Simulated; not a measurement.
# ScCu: properties at the relaxed cell

The task here is to estimate one member of a computed series from the others.

Computed with an electronic-structure code (DFT PBEsol, scalar-relativistic, plane waves, PAW, unless a step's input says otherwise).

1 further run of the same task is left out (set aside as unsound or not needed).

**The structure to begin with**

It takes space group Pm-3m (No. 221, cubic). Conventional cell: a = 3.209 Å, b = 3.209 Å, c = 3.209 Å, α = 90.00°, β = 90.00°, γ = 90.00°. Sc (site symmetry m-3m) has 8 Cu at 2.78 Å as nearest neighbours. Around Cu (site symmetry m-3m) lie 8 Sc at 2.78 Å.

Coordinates:

```
CELL_PARAMETERS angstrom
3.20939 0.00000 0.00000
0.00000 3.20939 0.00000
0.00000 0.00000 3.20939
ATOMIC_POSITIONS crystal
Sc 0.50000 0.50000 0.50000
Cu 0.00000 0.00000 0.00000
```

This cell was relaxed beforehand with the same method: volume 16.53 Å³/atom, gap on the mesh none (metal).

Set-up of the first run:

Contents of input.yaml:

```yaml
crystal:
  lattice:
    - [3.2093868902, 0.0, 0.0]
    - [0.0, 3.2093868902, 0.0]
    - [0.0, 0.0, 3.2093868902]
  atoms:
    - { symbol: Sc, position: [0.5, 0.5, 0.5] }
    - { symbol: Cu, position: [0.0, 0.0, 0.0] }
basis:
  ecutwfc: 420
kpoints:
  mp_grid: { grid: [14, 14, 14] }
  band_path:
    path:
      - [[0.0, 0.0, 0.0], [0.0, 0.5, 0.0], [0.5, 0.5, 0.0], [0.0, 0.0, 0.0], [0.5, 0.5, 0.5], [0.0, 0.5, 0.0]]
      - [[0.5, 0.5, 0.5], [0.5, 0.5, 0.0]]
    npoints: 14
hamiltonian:
  xc: pbesol
scf:
  occupations: { method: gaussian, width: 0.1 }
  n_extra_bands: 6
output:
  forces: true
  stress: true
  eigenvalues: true
  populations: true
  dos: { projected: true, de: 0.02, nscf_kmesh: { grid: [21, 21, 21] } }
  bader: true
```

Started as:

```console
dft run input.yaml --threads 1 --pin off --max-ram 2560MiB --backend cpu --events-out ev --progress --plain --runs-dir out
```

Steps of the session up to this table: Electronic structure at the relaxed geometry; Back to the database's cell; The cell scaled to 0.97 of its volume; The cell scaled to 1.03 of its volume; The cell scaled to 0.94 of its volume; The cell scaled to 1.06 of its volume; The cell scaled to 0.91 of its volume; Volume × 1.10; Point at V/V0 = 0.88.

One of the session's tables, all rows but one given; the rest of the session is left out.

It belongs to the step «Energy against volume». 

```
volume (Å³/atom)  energy above the lowest point (meV/atom)  pressure (GPa)
          14.545                                      91.4           16.44
          15.041                                      48.6           11.32
          15.537                                         ?               ?
          16.033                                       4.8            3.20
          16.529                                       0.0            0.00
          17.024                                       4.4           -2.74
          17.520                                      16.6           -5.08
          18.181                                      43.2           -7.68
```

**Question.** Estimate the row for volume (Å³/atom) = 15.537.

Worked estimate for «energy above the lowest point (meV/atom)». A straight line through the neighbours (15.041, 48.6) and (16.033, 4.8) gives 48.6 + (4.8 − 48.6) × (15.537 − 15.041) / (16.033 − 15.041) = 26.7; a parabola fitted to 4 rows on both sides gives 20.4.

As computed: energy above the lowest point (meV/atom): 20.4; pressure (GPa): 6.94. In «energy above the lowest point (meV/atom)» the line misses by +6.3 and the parabola by 0.0.

Caveats from the session: The projections leave out shells that the potentials don't hold, such as empty d states.

Cost: 9 of the runs behind this (PBEsol single point; inputs of 2 atoms) took 3.2 to 17 s of wall time each (median 3.4 s), on one thread of Arm Neoverse V2. The hosts were shared, and the program was a development build.
